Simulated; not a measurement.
# ZrB2: equation of state with r2SCAN

The system is ZrB2.

```
CELL_PARAMETERS angstrom
3.17000 0.00000 0.00000
-1.58500 2.74530 0.00000
0.00000 0.00000 3.53300
ATOMIC_POSITIONS crystal
Zr 0.00000 0.00000 0.00000
B 0.66667 0.33333 0.50000
B 0.33333 0.66667 0.50000
```

* Program: an electronic-structure code
* Task: equation of state
* Functional: r2SCAN
* Potentials or basis: all-electron LAPW, scalar-relativistic
* Basis error allowed: 0.002 eV/atom
* k mesh: 10 × 10 × 8
* Occupations: fermi-dirac, width 0.05 eV
* Spin: no spin polarisation

```json
{"Equilibrium volume": "10.28 Å³/atom", "Bulk modulus at fixed shape and positions": "244 GPa", "Pressure derivative of the bulk modulus": "3.9"}
```

Energy against volume, from the lowest point:
| volume (Å³/atom) | energy (meV/atom) |
| --- | --- |
| 9.634 | 34.45 |
| 9.839 | 15.51 |
| 10.044 | 4.27 |
| 10.249 | 0.00 |
| 10.454 | 2.04 |
| 10.659 | 9.81 |
| 10.864 | 22.78 |

All runs of the series together: 40 s on 2 threads of Arm Neoverse V2 (shared host).

Caveat: the cell was scaled at fixed shape and fractional positions, which overstates the stiffness of a crystal with free parameters, most of all of layers and chains.
